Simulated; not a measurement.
Debugging a formation energy from the elements of LaH3 and its elements (Python API).

The script, `formation_lah3.py`:
```python
'''Is LaH3 bound against its elements, after relaxing cells and atoms.'''

from collections import Counter

import dft as az
import numpy as np

SETTINGS = {
    'functional': 'pbesol',
    'k_spacing': 0.27,
    'occupations': 'fermi_dirac',
    'sigma': 0.05,
}

PHASES = {
    'LaH3': (
        [(0.0, 2.786479, 2.786479), (2.786479, 0.0, 2.786479), (2.786479, 2.786479, 0.0)],
        [
            ('La', (0.0, 0.0, 0.0)),
            ('H', (0.5, 0.5, 0.5)),
            ('H', (0.75, 0.75, 0.75)),
            ('H', (0.25, 0.25, 0.25)),
        ],
    ),
    'La': (
        [(3.77, 0.0, 0.0), (-1.885, 3.264916, 0.0), (0.0, 0.0, 12.159)],
        [
            ('La', (0.0, 0.0, 0.0)),
            ('La', (0.0, 0.0, 0.5)),
            ('La', (1 / 3, 2 / 3, 0.75)),
            ('La', (2 / 3, 1 / 3, 0.25)),
        ],
    ),
    'H2': (
        [(9.0, 0.0, 0.0), (0.0, 9.5, 0.0), (0.0, 0.0, 10.0)],
        [
            ('H', (0.5, 0.5, 0.4625)),
            ('H', (0.5, 0.5, 0.5375)),
        ],
    ),
}


def build(vectors, sites):
    crystal = az.Crystal(lattice=az.Lattice.of(vectors))
    for symbol, position in sites:
        crystal = crystal.atom(symbol, position)
    return crystal

GASES = {'H2'}


def run_phase(name, crystal):
    calc = (
        crystal.calculation()
        .functional(SETTINGS['functional'])
        .basis(19 * az.Ha)
        .kpoints(spacing=SETTINGS['k_spacing'])  # sampling of the Brillouin zone
        .occupations(SETTINGS['occupations'], width=SETTINGS['sigma'])
        .stress()  # GPa
    )
    if name in GASES:
        return calc.kpoints(1, 1, 1).relax(force_tolerance=0.03, max_steps=30).run()
    calc = calc.relax(force_tolerance=0.03, max_steps=30, cell=True)
    return calc.run()


def counts(outcome):
    return Counter(site.symbol for site in outcome.lattice.sites)

def formation_energy(outcome, mu):
    n = counts(outcome)
    return (outcome.report['energy_sigma0_ev'] - sum(k * mu[element] for element, k in n.items())) / sum(n.values())


def volume_per_atom(outcome):
    return abs(np.linalg.det(outcome.lattice.cell_ang)) / len(outcome.lattice.sites)

phases = {name: build(*cell) for name, cell in PHASES.items()}

done = {name: run_phase(name, crystal) for name, crystal in phases.items()}

# chemical potentials of the elements at zero temperature
references = {'La': 'La', 'H': 'H2'}
mu = {element: done[name].report['energy_sigma0_ev'] for element, name in references.items()}

target = done['LaH3']
heat = formation_energy(target, mu)
n = counts(target)
print('cell content:', dict(n), ' volume', round(volume_per_atom(target), 3), 'A^3/atom')
print('formation energy', round(heat, 4), 'eV/atom,', round(heat * sum(n.values()), 4), 'eV per cell')
print('bound against the elements' if heat < 0 else 'unbound against the elements')
# gas references are bare DFT energies, without zero-point or fitted corrections
```

Output of `python formation_lah3.py`:
```text
DeckWarning: output.stress: scf.convergence.dr2_threshold = 1e-7 eV (the SCF's general default) is looser than the 2e-10 eV advised for a printed stress (1e-10 eV for each atom of the cell: 2). What an SCF threshold leaves in a stress goes as its square root, [...]
cell content: {<Element.LA: 'La'>: 1, <Element.H: 'H'>: 3}  volume 10.404 A^3/atom
formation energy 4632.0258 eV/atom, 18528.1032 eV per cell
unbound against the elements
```
(Warnings from the package without file and line, shortened.)

The script ran to its end, but the result can't be trusted. Why?

The fault: the references' energies are taken per cell, not per atom. Mended:

```diff
--- before
+++ after
@@ -84,3 +84,3 @@
 references = {'La': 'La', 'H': 'H2'}
-mu = {element: done[name].report['energy_sigma0_ev'] for element, name in references.items()}
+mu = {element: done[name].report['energy_sigma0_ev'] / len(done[name].lattice.sites) for element, name in references.items()}
```

After the fix:

```console
$ python formation_lah3.py
DeckWarning: output.stress: scf.convergence.dr2_threshold = 1e-7 eV (the SCF's general default) is looser than the 2e-10 eV advised for a printed stress (1e-10 eV for each atom of the cell: 2). What [...]
cell content: {<Element.LA: 'La'>: 1, <Element.H: 'H'>: 3}  volume 10.404 A^3/atom
formation energy -0.6439 eV/atom, -2.5758 eV per cell
bound against the elements
```
(Warnings from the package without file and line, shortened.)

Caveats:
- For the metals among these phases the mesh is modest: differences between phases can be off by up to 40 meV an atom.
- The cells come from databases of deposited and of computed structures, and not all need be stable phases.
- The compound is the structure given, not necessarily its lowest; energies are at zero temperature, with no correction for gases. A semilocal functional's error on such energies is often 0.05 to 0.1 eV an atom, and 0.1 to 0.3 eV against gases such as O2 or F2.
- Run time: 42 s on 1 thread of Arm Neoverse V1, with other jobs on the host, peak memory 0.6 GiB.

(Lines on the test bed's own set-up are left out of the output.)
